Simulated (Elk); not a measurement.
# AlAs (Fm-3m) in Elk: convergence with rgkmax

Aim: find how far rgkmax must go before the results for AlAs settle, at PBE. This setting moves, with any that are tied to it; all else stays.

Program: Elk 11.2.3 (patched build). These are calculated values, not measurements. Logs are shortened: lines on timing, memory, paths and dates and some standing lists are left out, and cuts for length are marked.

## (1) The structure

It takes space group Fm-3m (No. 225, cubic). The conventional cell has a = 5.297 Å, b = 5.297 Å, c = 5.297 Å, α = 90.00°, β = 90.00°, γ = 90.00°. As (site symmetry m-3m) is surrounded by 6 Al at 2.65 Å. Al (site symmetry m-3m) has 6 As at 2.65 Å as nearest neighbours.

Measurements of this composition are mostly on another form, of space group No. 216.

## (2) With rgkmax 4

elk.in

```
tasks
  0

xctype
  20

rgkmax
  4

gmaxvr
  14.0

lmaxapw
  9

lmaxo
  8

nrmtscf
  1.5

nempty
  8

epspot
  1e-06

epsengy
  1e-05

maxscl
  120

stype
  3

swidth
  0.001837466

tforce
  .true.

sppath
  './'

avec
  0.00000000000 5.00485649312 5.00485649312
  5.00485649312 0.00000000000 5.00485649312
  5.00485649312 5.00485649312 0.00000000000

atoms
  2
  'As.in'
  1
  0.0000000000 0.0000000000 0.0000000000   0.000 0.000 0.000
  'Al.in'
  1
  0.5000000000 0.5000000000 0.5000000000   0.000 0.000 0.000

ngridk
  7 7 7
```

As.in

```
 'As'                                       : spsymb
 'arsenic'                                  : spname
  -33.0000                                  : spzn
   136573.7220                              : spmass
  0.348155E-06    2.4000    44.7786    500    : rminsp, rmt, rmaxsp, nrmt
  12                                        : nstsp
   1   0   1   2.00000  T                   : nsp, lsp, ksp, occsp, spcore
   2   0   1   2.00000  T
   2   1   1   2.00000  T
   2   1   2   4.00000  T
   3   0   1   2.00000  T
   3   1   1   2.00000  T
   3   1   2   4.00000  T
   3   2   2   4.00000  F
   3   2   3   6.00000  F
   4   0   1   2.00000  F
   4   1   1   1.00000  F
   4   1   2   2.00000  F
   1                                        : apword
    0.1500   0  F                           : apwe0, apwdm, apwve
   0                                        : nlx
   5                                        : nlorb
   0   2                                    : lorbl, lorbord
    0.1500   0  F                           : lorbe0, lorbdm, lorbve
    0.1500   1  F
   1   2                                    : lorbl, lorbord
    0.1500   0  F                           : lorbe0, lorbdm, lorbve
    0.1500   1  F
   2   2                                    : lorbl, lorbord
    0.1500   0  F                           : lorbe0, lorbdm, lorbve
    0.1500   1  F
   2   2                                    : lorbl, lorbord
    0.1500   0  F                           : lorbe0, lorbdm, lorbve
   -1.4917   0  T
   0   2                                    : lorbl, lorbord
    0.1500   0  F                           : lorbe0, lorbdm, lorbve
   -0.5401   0  T
```

Al.in

```
 'Al'                                       : spsymb
 'aluminium'                                : spname
  -13.0000                                  : spzn
   49184.33496                              : spmass
  0.554700E-06    2.2000    55.3437    400    : rminsp, rmt, rmaxsp, nrmt
   6                                        : nstsp
   1   0   1   2.00000  T                   : nsp, lsp, ksp, occsp, spcore
   2   0   1   2.00000  T
   2   1   1   2.00000  F
   2   1   2   4.00000  F
   3   0   1   2.00000  F
   3   1   1   1.00000  F
   1                                        : apword
    0.1500   0  F                           : apwe0, apwdm, apwve
   0                                        : nlx
  4    : nlorb
   0   2                                    : lorbl, lorbord
    0.1500   0  F                           : lorbe0, lorbdm, lorbve
    0.1500   1  F
   1   2                                    : lorbl, lorbord
    0.1500   0  F                           : lorbe0, lorbdm, lorbve
    0.1500   1  F
   1   2                                    : lorbl, lorbord
    0.1500   0  F                           : lorbe0, lorbdm, lorbve
   -2.5562   0  T
   2   2
    0.3000   0  F
    0.3000   1  F
```

Potentials or basis: APW+lo.

Run with:

```
$ OMP_NUM_THREADS=2 elk
```

INFO.OUT:

```text
┌─────────────────────────┐
│ Elk code version 11.2.3 │
└─────────────────────────┘

All units are atomic (Hartree, Bohr, etc.)

┌─────────────────────────────────────────────────┐
│ Ground-state run starting from atomic densities │
└─────────────────────────────────────────────────┘

Lattice vectors :
   0.000000000       5.004856493       5.004856493
   5.004856493       0.000000000       5.004856493
   5.004856493       5.004856493       0.000000000

Reciprocal lattice vectors :
 -0.6277088380      0.6277088380      0.6277088380
  0.6277088380     -0.6277088380      0.6277088380
  0.6277088380      0.6277088380     -0.6277088380

Unit cell volume      :    250.7291818
Brillouin zone volume :   0.9893152911

Muffin-tin inner radius fraction :   0.1000000000E-01

Nuclei treated as point charges

Species : 1 (As)
 parameters loaded from : As.in
 name : arsenic
 nuclear charge    :   -33.00000000
 electronic charge :    33.00000000
 atomic mass :    136573.7220
 muffin-tin radius :    2.400000000
 number of radial points in muffin-tin :    749
 inner part over the whole radius :   0.9843946925E-02
 number on inner part of muffin-tin    :    535
 approximate nuclear radius :   0.7712558785E-04
 number of mesh points to nuclear radius :    270
 atomic positions (lattice), magnetic fields (Cartesian) :
  1 :   0.00000000  0.00000000  0.00000000    0.00000000  0.00000000  0.00000000

Species : 2 (Al)
 parameters loaded from : Al.in
 name : aluminium
 nuclear charge    :   -13.00000000
 electronic charge :    13.00000000
 atomic mass :    49184.33496
 muffin-tin radius :    2.200000000
 number of radial points in muffin-tin :    597
 inner part over the whole radius :   0.9988253821E-02
 number on inner part of muffin-tin    :    421
 approximate nuclear radius :   0.5839653600E-04
 number of mesh points to nuclear radius :    194
 atomic positions (lattice), magnetic fields (Cartesian) :
  1 :   0.50000000  0.50000000  0.50000000    0.00000000  0.00000000  0.00000000

Total number of atoms per unit cell :    2
Total muffin-tin volume :    102.5080739
 ratio of muffin-tin to unit cell volume :   0.4088398214

Spin treatment :
 spin-unpolarised

Number of Bravais lattice symmetries :   48
Number of crystal symmetries         :   48
Crystal has inversion symmetry
Real symmetric eigensolver will be used

k-point grid :      7     7     7
k-point offset :    0.000000000       0.000000000       0.000000000
k-point set is reduced with full crystal symmetry group
Total number of k-points :       20

Muffin-tin radius times maximum |G+k| :    4.000000000
 using average radius
Maximum |G+k| for APW functions       :    1.739130435
[... 80 lines left out ...]
 interstitial                :    3.437620094
 muffin-tins (core leakage)
  species : 1 (As)
   atom 1                    :    31.52022397     (  0.1449379673E-03)
  species : 2 (Al)
   atom 1                    :    11.04215594     (  0.4835678775E-03)
 total in muffin-tins        :    42.56237991
 total calculated charge     :    45.99938157
 total charge                :    46.00000000
 error                       :   0.6184287599E-03

┌─────────────────┐
│ Loop number : 2 │
└─────────────────┘

Energies :
 Fermi                       :     0.15537521659493
 sum of occupied eigenvalues :     -1437.2966039290
 electron kinetic            :      2554.5826493430
 core electron kinetic       :      2310.4478112789
 Coulomb                     :     -4957.3446104956
 Coulomb potential           :     -3856.1389188352
 nuclear-nuclear             :     -334.81216257785
 electron-nuclear            :     -5396.1897897558
 Madelung                    :     -3029.2751510780
 xc potential                :     -135.74033443680
 exchange                    :     -100.42172288837
 correlation                 :     -2.1401823555324
 electron entropic           :    -0.34471999780955E-03
 total energy                :     -2505.3242111165
[... 9 lines left out ...]
Charges :
 core                        :    22.00000000
 valence                     :    24.00000000
 interstitial                :    3.437739387
 muffin-tins (core leakage)
  species : 1 (As)
   atom 1                    :    31.51916357     (  0.1449573546E-03)
  species : 2 (Al)
   atom 1                    :    11.04309704     (  0.4832906361E-03)
 total in muffin-tins        :    42.56226061
 total calculated charge     :    45.99938183
 total charge                :    46.00000000
 error                       :   0.6181712526E-03

RMS change in Kohn-Sham potential (target) :   0.4647546994     (  0.1000000000E-05)
Absolute change in total energy (target)   :    1.197801764     (  0.1000000000E-04)

[... 11 loops left out; their totals and residuals stand in TOTENERGY.OUT and RMSDVS.OUT ...]

┌──────────────────┐
│ Loop number : 14 │
└──────────────────┘

Energies :
 Fermi                       :     0.23088795534736
 sum of occupied eigenvalues :     -1433.8298185878
 electron kinetic            :      2555.5514844166
 core electron kinetic       :      2310.8041978487
 Coulomb                     :     -4956.8446700811
 Coulomb potential           :     -3856.1418757700
 nuclear-nuclear             :     -334.81216257785
 electron-nuclear            :     -5395.1778955866
 Madelung                    :     -3028.7737321962
 xc potential                :     -133.23942723438
 exchange                    :     -100.40152718282
 correlation                 :     -2.1396380156099
 electron entropic           :    -0.40824890700839E-03
 total energy                :     -2503.8347591119
[... 9 lines left out ...]
Charges :
 core                        :    22.00000000
 valence                     :    24.00000000
 interstitial                :    3.425323931
 muffin-tins (core leakage)
  species : 1 (As)
   atom 1                    :    31.46979172     (  0.1443301650E-03)
  species : 2 (Al)
   atom 1                    :    11.10488435     (  0.4618042805E-03)
 total in muffin-tins        :    42.57467607
 total calculated charge     :    45.99940399
 total charge                :    46.00000000
 error                       :   0.5960115329E-03

RMS change in Kohn-Sham potential (target) :   0.3279276175E-07 (  0.1000000000E-05)
Absolute change in total energy (target)   :   0.8582335340E-05 (  0.1000000000E-04)

Convergence targets achieved

┌──────────────────┐
│ Loop number : 15 │
└──────────────────┘

Energies :
 Fermi                       :     0.23088795986787
 sum of occupied eigenvalues :     -1433.8298184168
 electron kinetic            :      2555.5514845382
 core electron kinetic       :      2310.8041978501
 Coulomb                     :     -4956.8446700899
 Coulomb potential           :     -3856.1418756868
 nuclear-nuclear             :     -334.81216257785
 electron-nuclear            :     -5395.1778957034
 Madelung                    :     -3028.7737322465
 xc potential                :     -133.23942726819
 exchange                    :     -100.40152718665
 correlation                 :     -2.1396380160300
 electron entropic           :    -0.40824889289911E-03
 total energy                :     -2503.8347590033
[... 9 lines left out ...]
Charges :
 core                        :    22.00000000
 valence                     :    24.00000000
 interstitial                :    3.425323933
 muffin-tins (core leakage)
  species : 1 (As)
   atom 1                    :    31.46979169     (  0.1443301619E-03)
  species : 2 (Al)
   atom 1                    :    11.10488437     (  0.4618042799E-03)
 total in muffin-tins        :    42.57467607
 total calculated charge     :    45.99940399
 total charge                :    46.00000000
 error                       :   0.5960115296E-03

┌──────────────────────────────┐
│ Self-consistent loop stopped │
└──────────────────────────────┘

Warning : core states of species 1 leak from the muffin-tin :   0.1443301619E-03

Warning : core states of species 2 leak from the muffin-tin :   0.4618042799E-03

Wrote STATE.OUT

Warning : forces can be off the total's slope at a low rgkmax or by a GGA

Forces :
 species :    1 (As)
  atom :    1
   Hellmann-Feynman          :     0.00000000   -0.00000000    0.00000000
   IBS                       :    -0.00000000    0.00000000   -0.00000000
   total force               :     0.00000000    0.00000000   -0.00000000
   total magnitude           :     0.00000000
 species :    2 (Al)
  atom :    1
   Hellmann-Feynman          :     0.00000000   -0.00000000    0.00000000
   IBS                       :    -0.00000000    0.00000000    0.00000000
   total force               :    -0.00000000   -0.00000000    0.00000000
   total magnitude           :     0.00000000
```

It took 5.4 s on 2 threads of Arm Neoverse V1, shared host; peak memory 0.08 GiB.

Results:

| Quantity | Value |
| --- | --- |
| Free energy | -68132.8147 eV |
| Band gap on the k mesh | none (metal or under the smearing width) |
| Density of states at the Fermi level | 1.34 states/eV per cell |

## (3) With rgkmax 5

Changes to elk.in since step 2:

```diff
@@ -7,3 +7,3 @@
 rgkmax
-  4
+  5
```

As.in is that of step 2.

Al.in is that of step 2.

Potentials or basis: APW+lo.

Run with:

```
$ OMP_NUM_THREADS=2 elk
```

Wall time 5.9 s (2 threads of Arm Neoverse V1, shared host); peak memory 0.07 GiB.

What came out:

```
Free energy                          : -68134.6989 eV
Band gap on the k mesh               : none (metal or under the smearing width)
Density of states at the Fermi level : 1.63 states/eV per cell
```

## (4) With rgkmax 6

Changes to elk.in since step 3:

```diff
@@ -7,3 +7,3 @@
 rgkmax
-  5
+  6
```

As.in is that of step 3.

Al.in is that of step 3.

Run with:

```
$ OMP_NUM_THREADS=2 elk
```

Run time: 6.1 s. Hardware: 2 threads of Arm Neoverse V1, shared host; peak memory 0.07 GiB.

Results:

- Free energy: -68135.2923 eV
- Band gap on the k mesh: none (metal or under the smearing width)
- Density of states at the Fermi level: 1.45 states/eV per cell

## (5) With rgkmax 7

Changes to elk.in since step 4:

```diff
@@ -7,3 +7,3 @@
 rgkmax
-  6
+  7
```

As.in is that of step 4.

Al.in is that of step 4.

Run with:

```
$ OMP_NUM_THREADS=2 elk
```

Run time: 6.7 s. Hardware: 2 threads of Arm Neoverse V1, shared host; peak memory 0.07 GiB.

Results:

* Free energy: -68135.4802 eV
* Band gap on the k mesh: none (metal or under the smearing width)
* Density of states at the Fermi level: 1.44 states/eV per cell

## (6) With rgkmax 8

Changes to elk.in since step 5:

```diff
@@ -7,3 +7,3 @@
 rgkmax
-  7
+  8
```

As.in is that of step 5.

Al.in is that of step 5.

Potentials or basis: APW+lo.

Run with:

```
$ OMP_NUM_THREADS=2 elk
```

Wall time 8 s (2 threads of Arm Neoverse V1, shared host); peak memory 0.08 GiB.

Results:

```
Free energy                          : -68135.5346 eV
Band gap on the k mesh               : none (metal or under the smearing width)
Density of states at the Fermi level : 1.44 states/eV per cell
```

## (7) With rgkmax 9

Changes to elk.in since step 6:

```diff
@@ -7,3 +7,3 @@
 rgkmax
-  8
+  9
```

As.in is that of step 6.

Al.in is that of step 6.

Run with:

```
$ OMP_NUM_THREADS=2 elk
```

Wall time 9.5 s (2 threads of Arm Neoverse V1, shared host); peak memory 0.08 GiB.

Results:

| Item | Value |
| --- | --- |
| Free energy | -68135.5484 eV |
| Band gap on the k mesh | none (metal or under the smearing width) |
| Density of states at the Fermi level | 1.44 states/eV per cell |

## (8) With rgkmax 10

Changes to elk.in since step 7:

```diff
@@ -7,3 +7,3 @@
 rgkmax
-  9
+  10
```

As.in is that of step 7.

Al.in is that of step 7.

Run with:

```
$ OMP_NUM_THREADS=2 elk
```

It took 12 s on 2 threads of Arm Neoverse V1, shared host; peak memory 0.09 GiB.

Results (log left out):

```
Free energy                          : -68135.5515 eV
Band gap on the k mesh               : none (metal or under the smearing width)
Density of states at the Fermi level : 1.44 states/eV per cell
```

## (9) With rgkmax 11

Changes to elk.in since step 8:

```diff
@@ -7,3 +7,3 @@
 rgkmax
-  10
+  11
```

As.in is that of step 8.

Al.in is that of step 8.

Potentials or basis: APW+lo.

Run with:

```
$ OMP_NUM_THREADS=2 elk
```

Run time: 20 s. Hardware: 2 threads of Arm Neoverse V1, shared host; peak memory 0.11 GiB.

It converged, with:

- Free energy: -68135.5522 eV
- Band gap on the k mesh: none (metal or under the smearing width)
- Density of states at the Fermi level: 1.44 states/eV per cell

## (10) Result

| rgkmax | energy less the tightest run, at zero smearing (meV/atom) | SCF cycles | CPU time (s) | peak memory (GiB) |
| --- | --- | --- | --- | --- |
| 4 | 1368.66 | 15 | 9.1 | 0.08 |
| 5 | 426.93 | 16 | 10 | 0.07 |
| 6 | 129.94 | 16 | 11 | 0.07 |
| 7 | 35.97 | 16 | 12 | 0.07 |
| 8 | 8.78 | 17 | 14 | 0.08 |
| 9 | 1.91 | 16 | 17 | 0.08 |
| 10 | 0.33 | 16 | 22 | 0.09 |
| 11 | 0.00 | 17 | 37 | 0.11 |

Against the tightest run, the energy stays within 1 meV/atom from 10 on. The tightest run that finished is the yardstick and may itself not be fully converged.

Caveats: some core charge leaks from the spheres.
